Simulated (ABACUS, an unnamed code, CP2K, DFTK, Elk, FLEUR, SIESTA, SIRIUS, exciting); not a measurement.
**LaP: bulk modulus by level of theory**

The structure is cubic, space group Fm-3m (No. 225). The conventional cell has a = 6.025 Å, b = 6.025 Å, c = 6.025 Å, α = 90.00°, β = 90.00°, γ = 90.00°. Around La (site symmetry m-3m) lie 6 P at 3.01 Å. P (site symmetry m-3m) is surrounded by 6 La at 3.01 Å.

```csv
rung,level,program and potentials,cutoff (eV),k mesh,smearing,bulk modulus (GPa),notes
LDA,LDA,"unnamed code, all-electron LAPW, scalar-relativistic",-,8 × 8 × 8,fermi-dirac 0.05,80.7,-
LDA,LDA,"CP2K, GTH_POTENTIALS La GTH-PADE-q11, P GTH-PADE-q5; TZVP-MOLOPT-SR-GTH, TZVP-MOLOPT-PBE-GTH basis",-,8 × 8 × 8,fermi-dirac 0.026,82.9,atomic basis
LDA,LDA,"Elk, all-electron APW+lo, large basis",-,8 × 8 × 8,fermi-dirac 0.05,80.6,-
LDA,LDA,"FLEUR, all-electron, FLAPW",-,8 × 8 × 8,fermi-dirac 0.05,80.8,fit through 5 volumes
LDA,LDA,"SIESTA, files PseudoDojo sr-lda-0.4.1-standard, PseudoDojo sr-pbe-0.4.1-standard, DZP (energy shift 0.003 Ry; two zetas on semicore shells)",-,8 × 8 × 8,fermi-dirac 0.05,80.4,atomic basis; potentials made for PBE
LDA,LDA,"SIRIUS, all-electron FP-LAPW (ZORA valence), apw+lo rich",-,8 × 8 × 8,fermi-dirac 0.02,77.9,-
GGA,PBEsol,"ABACUS, PseudoDojo NC SR 0.4.1 PBEsol standard, plane waves",1510,8 × 8 × 8,fermi-dirac 0.05,76.9,-
GGA,PBEsol,"unnamed code, all-electron LAPW, scalar-relativistic",-,8 × 8 × 8,fermi-dirac 0.05,76.9,-
GGA,PBEsol,"DFTK, PseudoDojo SR PBEsol 0.4.1 standard (PBEsol)",1497,8 × 8 × 8,fermi-dirac 0.05,76.9,-
GGA,PBEsol,"Elk, all-electron APW+lo, large basis",-,8 × 8 × 8,fermi-dirac 0.05,76.9,-
GGA,PBEsol,"FLEUR, all-electron, FLAPW",-,8 × 8 × 8,fermi-dirac 0.05,76.9,-
GGA,PBEsol,"SIESTA, files PseudoDojo sr-pbesol-0.4.1-standard, DZP (energy shift 0.003 Ry; two zetas on semicore shells)",-,8 × 8 × 8,fermi-dirac 0.05,77.3,atomic basis
GGA,PBEsol,"SIRIUS, PseudoDojo 0.4.1 PBEsol standard (scalar relativistic)",1500,8 × 8 × 8,fermi-dirac 0.05,76.9,-
GGA,PBEsol,"SIRIUS, all-electron FP-LAPW, apw+lo standard",-,8 × 8 × 8,fermi-dirac 0.05,76.9,-
GGA,PBEsol,"exciting, all-electron LAPW+lo, shipped species files, valence relativity iora*",-,8 × 8 × 8,fermi-dirac 0.05,77.6,-
meta-GGA,r2SCAN,"CP2K, POTENTIAL_UZH La GTH-SCAN-q11, P GTH-SCAN-q5; TZVP-MOLOPT-SR-GTH, TZVP-MOLOPT-SCAN-GTH basis",-,8 × 8 × 8,fermi-dirac 0.05,78.2,atomic basis
```

Task: equation of state. All rows: no spin polarisation. Smearing widths are in eV. The cell comes from a database and isn't always the measured one. For a metal such meshes aren't converged. Meshes are those of the run's cell of 2 atoms unless a note names another. Runs on faulty files, with rough fits or with known faults for this quantity aren't shown. PBE isn't shown for this crystal. No row holds spin-orbit coupling.

By rung: LDA 77.9 to 80.8; GGA 76.9 to 77.6; LDA in atomic bases 80.4 to 82.9; GGA in atomic bases 77.3; meta-GGA in atomic bases 78.2 (GPa).

Cost: PBEsol equation of state in the unnamed code, 18 s on 2 threads. Each time covers all that its run computed. The hosts were shared, so the times are rough. The unnamed code was a development build.
